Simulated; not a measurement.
Field gradients of ZrO2 from run to run

Cell of run 1: a computed structure from the Materials Project (it need not be an observed phase), atoms as given.

```cif
data_ZrO2
_symmetry_space_group_name_H-M 'P2_1/c'
_symmetry_Int_Tables_number 14
_cell_length_a 5.1540
_cell_length_b 5.2281
_cell_length_c 5.3297
_cell_angle_alpha 90.000
_cell_angle_beta 99.437
_cell_angle_gamma 90.000
loop_
_atom_site_label
_atom_site_type_symbol
_atom_site_symmetry_multiplicity
_atom_site_Wyckoff_symbol
_atom_site_fract_x
_atom_site_fract_y
_atom_site_fract_z
Zr Zr 4 e 0.7237 0.9579 0.7904
O5 O 4 e 0.0692 0.1663 0.8438
O7 O 4 e 0.5507 0.2574 0.0214
```

One atom of each set is listed.

Relaxed positions (PBE, cell held):

Zr (0.7234, 0.9573, 0.7904)
O5 (0.0690, 0.1661, 0.8433)
O7 (0.5514, 0.2575, 0.0215)

All runs are DFT with the program (plane waves and PAW, scalar-relativistic unless spin–orbit coupling is named, Γ-centred meshes, Fermi–Dirac smearing where given) in this cell.

Run 1: PBE, atoms as given; 420 eV, 5×5×5 k-points, smearing 0.02 eV.
Run 2: PBE, atoms relaxed; 420 eV, 5×5×5 k-points, smearing 0.02 eV.
Run 3: r2SCAN, at the relaxed atoms; 500 eV, 5×5×5 k-points, smearing 0.02 eV.

Task: What does each run give, and what moves the gradients most?

Result: 

```
run  Zr V_zz (η)  O5 V_zz (η)  O7 V_zz (η)
  1  5.51 (0.07)  1.12 (0.63)  1.11 (0.70)
  2  5.46 (0.09)  1.11 (0.68)  1.11 (0.74)
  3  5.48 (0.08)  1.08 (0.73)  1.14 (0.78)
```

V_zz in 10²¹ V/m². Against run 1, the gradient tensors on these sites move by at most 0.09 in run 2 (Zr), 0.10 in run 3 (O5). Taken one at a time, the positions of the atoms (as given or relaxed) move the tensors on these sites by up to 0.09 (largest principal value of the change, on Zr), the functional (r2SCAN with its higher cutoff) by 0.09 (O7).

Without spin–orbit coupling (the program notes it for Zr) the gradients can shift by some per cent, and by up to a factor of two, as the program warns.

Cost: 3 timed runs behind this (inputs of 12 atoms) took 27 to 67 s of wall time each, on one thread of Arm Neoverse V1. Launch command: `dft run input.yaml --threads 1 --pin off --max-ram 3072MiB --backend cpu --events-out ev --progress --plain --runs-dir out`. The hosts were shared, so the times are rough. The program was a development build.
